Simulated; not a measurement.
## Notes on RbAlF$_{4}$

```
CELL_PARAMETERS angstrom
3.62204 0.00000 0.00000
0.00000 3.62204 0.00000
0.00000 0.00000 6.24308
ATOMIC_POSITIONS crystal
Rb 0.50000 0.50000 0.50000
Al 0.00000 0.00000 0.00000
F 0.50000 0.00000 0.00000
F 0.00000 0.50000 0.00000
F 0.00000 0.00000 0.27700
F 0.00000 0.00000 0.72300
```

Method: PBE, no spin polarisation; PAW, plane waves to 420 eV, 7×7×4 Γ-centred mesh, fermi-dirac occupations (width 0.1 eV), atoms fixed.

(1) Is the cell too large or too small?

(2) Is it stable against the elements?

(3) Where is the largest force?

(4) Give the Bader charges.

(5) Metal or insulator? Give the gap.

Origin: a database entry at a rescaled volume.

Answers

(1) The pressure is 7.6 GPa (compression positive), so with the atoms held at these fractions the cell would first expand; the forces are large, so a full relaxation may end otherwise. The principal stresses 6.8, 6.8, 9.1 GPa differ, so its shape would change too.

(2) -3.31 eV an atom against the elements' usual phases (free molecules for gases, crystals otherwise, with no correction for O₂ or N₂), so it is bound against them; other compounds may still compete. Relaxing would lower it.

(3) The largest is on F5 (and as large on other atoms): 1.06 eV/Å, components (0.00, 0.00, 1.06). It makes 180° with the line to a nearest neighbour, Al2 at 1.73 Å, pointing away from it.

(4) Bader charges in e: Rb +0.91, Al +2.61, F -0.88. In the mean Al gives up most and F takes most.

(5) The gap is 7.35 eV, indirect (the least direct gap found is 7.84 eV).

Time and hardware: the run behind this (6 atoms in its input) needed 42 s of wall time on one thread (processor not recorded). The program was a development build.
